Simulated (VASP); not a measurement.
Crystal: BaC2.

```
CELL_PARAMETERS angstrom
-2.20352 2.20352 3.63449
2.20352 -2.20352 3.63449
2.20352 2.20352 -3.63449
ATOMIC_POSITIONS crystal
Ba 0.00000 0.00000 0.00000
C 0.41299 0.41299 0.00000
C 0.58701 0.58701 0.00000
```

The cell comes from a database or a generator and needn't be the stable form of this composition.

Base run:

* Program: VASP 6.6.1
* Functional: PBE
* Potentials or basis: VASP PAW PBE potentials, release 64 (Ba_sv, C)
* Cutoff: 520 eV
* k mesh: 8 × 8 × 8
* Occupations: gaussian, width 0.02 eV
* Spin: no spin polarisation

Its results: band gap on the k mesh 1.63 eV, indirect (least direct gap 2.32 eV).

**Question.** The run is repeated on the same cell with these changes: functional from PBE to r2SCAN. What comes out?

**Answer.** Band gap on the k mesh 1.94 eV, indirect (least direct gap 2.63 eV).

r2SCAN gives the wider gap, since meta-GGAs in the generalised Kohn-Sham scheme recover part of the derivative discontinuity.

Caveats: spin-orbit coupling is left out, which moves the levels of the heavy elements.

Wall-clock times with 3 atoms in the input: PBE band structure, 59 s; r2SCAN band structure, 3.9 min. They ran on one MPI rank of Intel Xeon 6975P-C (Granite Rapids). Launch command: `mpirun -np 1 vasp_std > vasp.out`. The times give a sense of scale, and aren't a controlled comparison. The hosts were shared with other jobs.
